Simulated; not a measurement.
## CuCl2: the effect of functional

The system is CuCl2.

```
Cu Cl
1.0
     4.52065    0.00000    0.00000
     0.00000    4.52065    0.00000
     0.00000    0.00000    4.31771
Cu Cl
1 2
Cartesian
  0.0000 0.0000 0.0000
  0.0000 2.2603 0.0000
  2.2603 0.0000 0.0000
```

Measurements of this composition are mostly on another form, of space group No. 12.

Alike in all runs:

```yaml
Program: an electronic-structure code
Task: projected density of states
Potentials_or_basis: built-in PAW
k_mesh: 4 × 4 × 4
Occupations: fermi-dirac, width 0.05 eV
Spin: no spin polarisation
```

**Question.** One run gave: pressure -1.8 GPa. Which functional did it use?
A. HSE06
B. r2SCAN
C. LDA
D. PBEsol

**Answer.** D.

```csv
functional,cutoff,pressure (GPa)
LDA,420 eV (not typed: the program's choice for these potentials),-3.5
PBEsol,420 eV (not typed: the program's choice for these potentials),-1.8
r2SCAN,500 eV (not typed: the program's choice for these potentials),-1.0
HSE06,420 eV (not typed: the program's choice for these potentials),-0.6
```

Caveats: all runs use coarse meshes; an odd number of electrons without spin polarisation forces a metal; a magnetic or distorted state may lie lower; the run has no spin polarisation; the PAW data sets come from PBE, with cores solved anew for the run's functional, which leaves a small shift of forces and pressure; semilocal functionals often make such compounds metallic where correlation or magnetic order opens a gap, which also shifts bond lengths (some runs); this functional lacks dispersion, which binds the layers, so the pressure and a relaxed spacing across them are unreliable (some runs); the thresholds are loose for stress (some runs).

Run times: 4 timed runs behind this (inputs of 3 atoms) took 5.3 to 60 s of wall time each, on 2 threads of Intel Xeon at 2.5 GHz (Skylake/Cascade Lake). Launch command: `dft run input.yaml --threads 2 --pin off --max-ram 5632MiB --backend cpu --events-out ev --progress --plain --runs-dir out`. The hosts were shared, and the program was a development build.
